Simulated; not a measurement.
Cu2O: strain energy, fitted

Cu2O, Pn-3m, a = 4.222 Å. The program: PBEsol, PAW, 420 eV, Γ-centred 8×8×8 mesh on 6 atoms, Gaussian smearing 0.02 eV; no spin polarisation. Series: biaxial strain in the a-b plane, c and atoms relaxed; x is the strain in per cent. y is the free energy over the unstrained cell, V0 = 12.546 Å³/atom.

| x (%) | y (meV/atom) |
| --- | --- |
| -3.0 | ? |
| -2.0 | 1.52 |
| -1.0 | 0.40 |
| 0.0 | 0.00 |
| 1.0 | 0.40 |
| 2.0 | 1.51 |
| 3.0 | 3.38 |

Question: Fit y = c2 x² + c3 x³ to the other rows, turn c2 into a modulus, and predict the missing energy.

Answer: Least squares on the rows shown. y = 0.3793 x² − 0.001156 x³. In eV per unit strain² c2 is 3.793; M is the biaxial modulus (E = M V0 ε²): 3.793 × 160.2 / (12.546) = 48 GPa. At x = -3.0 the fit asked for gives 3.44 meV/atom. The run gave 3.42 meV/atom, so the fit is 0.02 meV/atom too high, within twice the rms miss on the fitted rows (0.01 meV/atom).

Run times: 14 of the runs behind this (inputs of 6 atoms) took 10 s to 3.1 min of wall time each (median 27 s), on one thread of Arm Neoverse V1. The hosts were shared, and the program was a development build.
